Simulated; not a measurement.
# Clamped-ion strain scan in Ti

All numbers below come from DFT PBE, scalar-relativistic, plane waves, PAW. The runs took a 420 eV cutoff, a Γ-centred 24×24×14 mesh and Gaussian smearing (0.15 eV). No spin polarisation. Energies are free energies at this smearing, counted from the undisturbed cell; pressure is positive in compression.

Reference structure (relaxed at this level; with this scan's settings it stands at 0.1 GPa):

```xyz
2
Lattice="2.9385 0.0000 0.0000 -1.4692 2.5448 0.0000 0.0000 0.0000 4.6506" Properties=species:S:1:pos:R:3 pbc="T T T"
Ti    0.0000    1.6965    1.1627
Ti    1.4692    0.8483    3.4880
```

The cell is strained by ε times the Voigt pattern (1, -1, 0, 0, 0, 0) (xx, yy, zz, yz, xz, xy; engineering shear) with fractional coordinates fixed. The cell is metallic on the mesh throughout.

```
      ε  ΔE (meV/atom) stress summed along the pattern (GPa, tension positive) pressure (GPa)
-0.0200            5.7                                                    -5.21             0.1
-0.0150              ?                                                        ?             0.1
-0.0100            1.4                                                        ?             0.1
-0.0050            0.4                                                    -1.30             0.1
 0.0000            0.0                                                     0.00             0.1
 0.0050            0.3                                                     1.28             0.1
 0.0100            1.4                                                     2.54             0.1
 0.0150            3.1                                                     3.77             0.1
 0.0200            5.5                                                     4.96             0.1
```

Problem. Give the withheld values.

Solution. ΔE (meV/atom) at ε = -0.0150: 3.2; stress summed along the pattern (GPa, tension positive) at ε = -0.0150: -3.91; stress summed along the pattern (GPa, tension positive) at ε = -0.0100: -2.61.

Cost: 9 runs of about 5.2 core-minutes in all, on Arm Neoverse V1 (shared hosts).